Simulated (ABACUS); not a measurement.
Crystal: VO2.

```
CELL_PARAMETERS angstrom
2.93298 0.00000 0.00000
1.13605 7.27144 0.00000
1.28528 -0.00142 7.30289
ATOMIC_POSITIONS crystal
V 0.33290 0.81887 0.48142
V 0.82639 0.51852 0.81947
V 0.17361 0.48148 0.18053
V 0.66710 0.18113 0.51858
O 0.21481 0.63417 0.94617
O 0.82400 0.94611 0.36633
O 0.78519 0.36583 0.05383
O 0.17600 0.05389 0.63367
O 0.13002 0.29622 0.38050
O 0.51860 0.62102 0.29371
O 0.48140 0.37898 0.70629
O 0.86998 0.70378 0.61950
```

The cell comes from a database or a generator and needn't be the stable form of this composition.

* Program: ABACUS 3.10.1
* Task: single point
* Functional: PBE
* Potentials or basis: PseudoDojo NC SR 0.4.1 PBE standard
* Cutoff: 1143 eV
* Density cutoff: 4572 eV
* Basis: plane waves
* k mesh: 9 × 4 × 4
* Occupations: fermi-dirac, width 0.05 eV
* Spin: collinear spin, ferromagnetic start
* Starting moments: [2.0, 2.0, 2.0, 2.0, 0.0, 0.0, 0.0, 0.0, 0.0, 0.0, 0.0, 0.0] μB

On this cell: pressure -7.4 GPa; largest force 0.716 eV/Å; net moment 4.00 μB per cell; band gap on the k mesh none (metal or under the smearing width).

The same run follows on a disturbed copy (atoms moved at random, drawn with an rms of 0.05 Å):

```
V O
1.0
     2.93298    0.00000    0.00000
     1.13605    7.27144    0.00000
     1.28528   -0.00142    7.30289
V O
4 8
Direct
  0.33980 0.81662 0.48086
  0.83820 0.51802 0.81498
  0.17831 0.48064 0.17558
  0.65078 0.18321 0.51575
  0.22695 0.63282 0.94543
  0.81104 0.95080 0.37355
  0.79232 0.36516 0.04858
  0.18007 0.05566 0.62911
  0.11005 0.29533 0.38253
  0.53865 0.62151 0.29578
  0.47061 0.37266 0.71090
  0.87961 0.70029 0.62037
```

**Question.** What changes?

**Answer.** The energy (extrapolated to zero smearing) moves by +4.6 meV/atom; pressure -6.7 GPa; largest force 1.224 eV/Å; net moment 4.00 μB per cell; band gap on the k mesh none (metal or under the smearing width).

Forces on the atoms (eV/Å):
```
V   -0.056 -0.068 -0.513
V   -0.153  0.214 -0.153
V    0.165 -0.074  0.254
V    0.181 -0.174  0.935
O    0.232 -0.533  0.112
O    0.645 -0.242 -0.007
O   -0.271  0.596  0.356
O   -0.764 -0.228 -0.127
O    0.655  0.659 -0.797
O   -0.157  0.017 -0.049
O   -0.082  0.138 -0.400
O   -0.397 -0.304  0.389
```

Stress tensor (GPa, compression positive):
```
-8.65  3.10 -0.27
 3.10 -6.12 -0.97
-0.27 -0.97 -5.21
```

Caveats: there are fewer bands than atomic start orbitals, so a level may be missed at k points of high symmetry; semilocal functionals often make such compounds metallic where correlation or magnetic order opens a gap, which also shifts bond lengths.

Timing: of two timed runs behind this (PBE single point; inputs of 12 atoms), the shorter needed 16 min of wall time and the longer 20 min, on 4 MPI ranks of Intel Xeon 6975P-C (Granite Rapids). Launch command: `OMP_NUM_THREADS=1 mpirun -np 4 abacus > log`. The hosts were shared with other jobs, which can slow a run.
